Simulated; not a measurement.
Crystal: MnPt.

```
Pt Mn
1.0
     2.83000    0.00000    0.00000
     0.00000    2.83000    0.00000
     0.00000    0.00000    3.66000
Pt Mn
1 1
Direct
  0.50000 0.50000 0.50000
  0.00000 0.00000 0.00000
```

* Program: an electronic-structure code
* Task: relaxation of cell and atoms
* Functional: RPBE
* Dispersion: D4
* Potentials or basis: built-in PAW
* Cutoff: 420 eV (not typed: the program's choice for these potentials)
* k mesh: 9 × 9 × 7
* Occupations: fermi-dirac, width 0.05 eV
* Spin: collinear spin, ferromagnetic start
* Starting moments: [0.0, 4.0] μB

At the start: volume 14.66 Å³/atom.

Where does the relaxation end?

It ends after 6 steps and the volume is 14.74 Å³/atom (+0.6 %); space group P4/mmm (No. 123, to 0.05 Å); moment 4.43 μB per cell.

Step by step:
| step | energy change (eV) | largest force (eV/Å) | volume (Å³) |
| --- | --- | --- | --- |
| 1 | 0.0000 | 0.0000 | 29.31 |
| 2 | -0.0264 | 0.0000 | 29.27 |
| 3 | -0.0317 | 0.0000 | 29.94 |
| 4 | -0.0422 | 0.0000 | 29.45 |
| 5 | -0.0423 | 0.0000 | 29.48 |
| 6 | -0.0423 | 0.0000 | 29.48 |

Final structure:
```
CELL_PARAMETERS angstrom
2.93218 0.00000 0.00000
0.00000 2.93218 0.00000
0.00000 0.00000 3.42921
ATOMIC_POSITIONS crystal
Pt 0.50000 0.50000 0.50000
Mn 0.00000 0.00000 0.00000
```

Caveat: the plane-wave basis is chosen anew once the cell has moved, so the energies of steps on either side of that aren't comparable; the PAW data sets come from PBE, with cores solved anew for the run's functional, which leaves a small shift of forces and pressure.

Timing: the RPBE+D4 cell relaxation behind this (2 atoms in its input) took 5.3 s of wall time on 2 threads of AMD EPYC 9R45 (Zen 5), with a peak memory of 0.43 GiB. The command was `dft run input.yaml --threads 2 --pin off --max-ram 5632MiB --backend cpu --events-out ev --progress --plain --runs-dir out`. The host was shared with other jobs. The program was a development build.
